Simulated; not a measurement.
Crystal: EuCd2As2.

```xyz
5
Lattice="4.4704 0.0000 0.0000 -2.2352 3.8715 0.0000 0.0000 0.0000 7.2776" Properties=species:S:1:pos:R:3 pbc="T T T"
Eu    0.0000    0.0000    0.0000
Cd    0.0000    2.5810    4.6195
Cd    2.2352    1.2905    2.6581
As    0.0000    2.5810    1.7776
As    2.2352    1.2905    5.4999
```

The cell is a database's computed one.

* Program: an electronic-structure code
* Task: relaxation of cell and atoms
* Functional: PBE
* Potentials or basis: built-in PAW
* Cutoff: 420 eV (not typed: the program's choice for these potentials)
* k mesh: 7 × 7 × 4
* Occupations: fermi-dirac, width 0.05 eV
* Spin: collinear spin, ferromagnetic start
* Starting moments: [7.0, 0.0, 0.0, 0.0, 0.0] μB

At the start: volume 25.19 Å³/atom.

Question: How do energy, volume and symmetry change on relaxing?

Answer: It ends after 5 steps and the volume is 25.53 Å³/atom (+1.3 %); space group P-3m1 (No. 164, to 0.05 Å); moment 6.95 μB per cell.

Step by step:
| step | energy change (eV) | largest force (eV/Å) | volume (Å³) |
| --- | --- | --- | --- |
| 1 | 0.0000 | 0.1614 | 125.95 |
| 2 | -0.0012 | 0.1533 | 128.96 |
| 3 | -0.0094 | 0.0217 | 127.74 |
| 4 | -0.0096 | 0.0063 | 127.63 |
| 5 | -0.0102 | 0.0062 | 127.63 |

Final structure:
```
CELL_PARAMETERS angstrom
4.50582 0.00000 0.00000
-2.25291 3.90216 0.00000
0.00000 0.00000 7.25895
ATOMIC_POSITIONS crystal
Eu 0.00000 0.00000 0.00000
Cd 0.33333 0.66667 0.63641
Cd 0.66667 0.33333 0.36359
As 0.33333 0.66667 0.24121
As 0.66667 0.33333 0.75879
```

Caveat: the plane-wave basis is chosen anew once the cell has moved, so the energies of steps on either side of that aren't comparable; a cell with one magnetic atom can't hold antiferromagnetic order, which such compounds often take; without U or exact exchange the f levels are misplaced, which can shift volumes.

The PBE cell relaxation behind this (5 atoms in its input) needed 2.5 min on 2 threads of Intel Xeon at 2.5 GHz (Skylake/Cascade Lake), with a peak memory of 0.68 GiB. Launch command: `dft run input.yaml --threads 2 --pin off --max-ram 5632MiB --backend cpu --events-out ev --progress --plain --runs-dir out`. The host was shared with other jobs. The program was a development build.
